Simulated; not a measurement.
Crystal: LaTe.

```
CELL_PARAMETERS angstrom
0.00000 3.21800 3.21800
3.21800 0.00000 3.21800
3.21800 3.21800 0.00000
ATOMIC_POSITIONS crystal
La 0.00000 0.00000 0.00000
Te 0.50000 0.50000 0.50000
```

```yaml
Program: an electronic-structure code
Task: relaxation of cell and atoms
Functional: PBEsol
Potentials_or_basis: built-in PAW
Cutoff: "420 eV (not typed: the program's choice for these potentials)"
k_mesh: 7 × 7 × 7
Occupations: fermi-dirac, width 0.05 eV
Spin: no spin polarisation
```

At the start: volume 33.32 Å³/atom.

Question: How do energy, volume and symmetry change on relaxing?

Answer: It ends after 4 steps and the volume is 32.66 Å³/atom (-2.0 %); space group Fm-3m (No. 225, to 0.05 Å).

Step by step:
```tsv
step	energy change (eV)	largest force (eV/Å)	volume (Å³)
1	0.0000	0.0000	66.65
2	-0.0023	0.0000	64.27
3	-0.0054	0.0000	65.32
4	-0.0053	0.0000	65.32
```

Final structure:
```
La Te
1.0
     0.00000    3.19652    3.19652
     3.19652    0.00000    3.19652
     3.19652    3.19652    0.00000
La Te
1 1
Direct
  0.00000 0.00000 0.00000
  0.50000 0.50000 0.50000
```

Caveat: the plane-wave basis is chosen anew once the cell has moved, so the energies of steps on either side of that aren't comparable; the PAW data sets come from PBE, with cores solved anew for the run's functional, which leaves a small shift of forces and pressure.

The PBEsol cell relaxation behind this (2 atoms in its input) took 4 s of wall time on 2 threads of Intel Xeon Platinum 8375C (Ice Lake), with a peak memory of 0.43 GiB. The command was `dft run input.yaml --threads 2 --pin off --max-ram 5632MiB --backend cpu --events-out ev --progress --plain --runs-dir out`. The host was shared with other jobs. The program was a development build.
